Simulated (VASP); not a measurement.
Wanted: the native input for a VASP 6.6.1 run.

| Quantity | Value |
| --- | --- |
| Task | single point |
| Functional | PBE |
| Potentials or basis | VASP PAW PBE potentials, release 64 (Te, Pd) |
| Cutoff | 520 eV |
| k mesh | 6 × 6 × 4 |
| Occupations | gaussian, width 0.05 eV |
| Spin | collinear spin, zero start |
| Starting moments | [-0.0, -0.0, 0.0] μB |
| Hubbard terms | Pd d U = 2.0 eV |
| Dipole correction | no |
| Further INCAR settings | ALGO = Normal; EDIFF = 1e-06; NBANDS = 22 |

The structure of Te2Pd lies in POSCAR:

```
Te2Pd
1.0
    4.0279999100      0.0000000000      0.0000000000
   -2.0139999500      3.4883502500      0.0000000000
    0.0000000000      0.0000000000      5.1180000600
Te Pd
2 1
Direct
    0.3333333333      0.6666666667      0.2500000000
    0.6666666667      0.3333333333      0.7500000000
    0.0000000000      0.0000000000      0.0000000000
```

One way to write it, as run:

INCAR

```
PREC = Accurate
ENCUT = 520
EDIFF = 1E-6
ISMEAR = 0
SIGMA = 0.05
LREAL = False
LASPH = True
NELM = 150
ALGO = Normal
ISIF = 2
LWAVE = False
LCHARG = True
ISPIN = 2
MAGMOM = 0 0 0
LORBIT = 11
LMAXMIX = 4
LDAU = True
LDAUTYPE = 2
LDAUL = -1 2
LDAUU = 0 2
LDAUJ = 0 0
LDAUPRINT = 1
GGA = PE
LELF = True
LVHAR = True
NBANDS = 22
```

KPOINTS

```
Automatic mesh
0
Gamma
  6 6 4
```

Potentials or basis: VASP PAW PBE potentials, release 64 (Te, Pd).

Run with:

```bash
$ cat potpaw_PBE.64/Te/POTCAR potpaw_PBE.64/Pd/POTCAR > POTCAR
$ mpirun -np 1 vasp_std > vasp.out
```

It gave:

* Pressure: 6.1 GPa
* Largest force: 0.919 eV/Å
* Band gap on the k mesh: none (metal or under the smearing width)
* Net moment: 0.00 μB per cell
* Valence electrons inside the program's atomic spheres: Te 3.33; Pd 9.84

Caveat: the U is typed as a test and isn't derived for this compound.

Wall time 45 s on 1 thread of Intel(R) Xeon(R) 6975P-C (Granite Rapids) (shared host), peak memory 0.24 GiB.
